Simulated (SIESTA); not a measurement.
TiAu:

```
Au Ti
1.0
     3.25400    0.00000    0.00000
     0.00000    3.25400    0.00000
     0.00000    0.00000    3.25400
Au Ti
1 1
Direct
  0.00000 0.00000 0.00000
  0.50000 0.50000 0.50000
```

Measurements of this composition are mostly on another form, of space group No. 51.

Base run:

- Program: SIESTA 5.4.2
- Functional: PBEsol
- Potentials or basis: PseudoDojo 0.4 standard (PBEsol files)
- Basis: DZP (energy shift 0.003 Ry; two zetas on semicore shells)
- Grid cutoff: 800 Ry
- Energy shift: 0.003 Ry
- k mesh: 6 × 6 × 6
- Occupations: fermi-dirac, width 0.05 eV
- Spin: no spin polarisation

Its results: band gap on the k mesh none (metal or under the smearing width); pressure -4.5 GPa.

Problem. The run is repeated on the same cell with these changes: potentials or basis from PseudoDojo 0.4 standard (PBEsol files) to PseudoDojo 0.4 standard (PBEsol files, fully relativistic); spin from no spin polarisation to non-collinear spin, zero start, spin-orbit coupling. What comes out?

Solution. Band gap on the k mesh none (metal or under the smearing width); pressure -7.6 GPa; net moment 0.00 μB per cell.

Caveats: short orbitals over semicore shells can move pressures by several GPa; the basis of atomic orbitals isn't converged, which shifts pressures, moduli and gaps.

Not every run made on this cell is shown here.

Wall time of the runs with 2 atoms in the input: PBEsol band structure, 68 s; PBEsol band structure with spin-orbit coupling, 3 min. They ran on one thread of Intel Xeon Platinum 8375C (Ice Lake). Launch command of the longer: `siesta < TiAu.fdf > TiAu.out 2>&1`. This isn't a like-for-like benchmark. The hosts were shared, so the times are rough.
